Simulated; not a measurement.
SnPt, DFT, PBEsol, all-electron PAW with datasets made for the crystal, scalar-relativistic, run on 1 thread of Arm Neoverse V1 on a shared host.

The cell is COD entry 1537667, as deposited and not checked against the literature; nothing was relaxed. The listed cell was then made from it by scaling, straining or moving an atom.

Command: `dft run input.yaml --threads 1 --pin off --max-ram 4096MiB --backend cpu --events-out ev --progress --plain --runs-dir out`

```yaml
crystal:
  lattice:
    - [4.0459703368, 0.0, 0.0]
    - [-2.0229851685, 3.5039130946, 0.0]
    - [0.0, 0.0, 5.3669707162]
  atoms:
    - { symbol: Sn, position: [0.3333333333, 0.6666666667, 0.25] }
    - { symbol: Sn, position: [0.6666666667, 0.3333333333, 0.75] }
    - { symbol: Pt, position: [0.0, 0.0, 0.0] }
    - { symbol: Pt, position: [0.0, 0.0, 0.5] }
kpoints:
  mp_grid: { grid: [9, 9, 6] }
scf:
  occupations: { method: fermi_dirac, width: 0.08 }
hamiltonian:
  xc: pbesol
  pseudopotentials: { kind: all_electron, datasets: crystal }
output:
  forces: true
  stress: true
  eigenvalues: true
  efg: { contact_densities: true }
```

Q: How large is the problem that the program sets up?

A: 48 irreducible k-points, 855 plane waves at Γ, 31 bands.

Q: About how long does it take, and how much memory does it use?

A: 28 s of wall time for 10 SCF iterations, with a peak of 0.9 GiB. Times on shared machines scatter by tens of per cent.

Q: And the same cell and mesh by frozen-core PAW, asked for forces, stress, eigenvalues, efg, write_density, write_potential, elf, on the same hardware?

A: 11 s, peak memory 0.48 GiB.
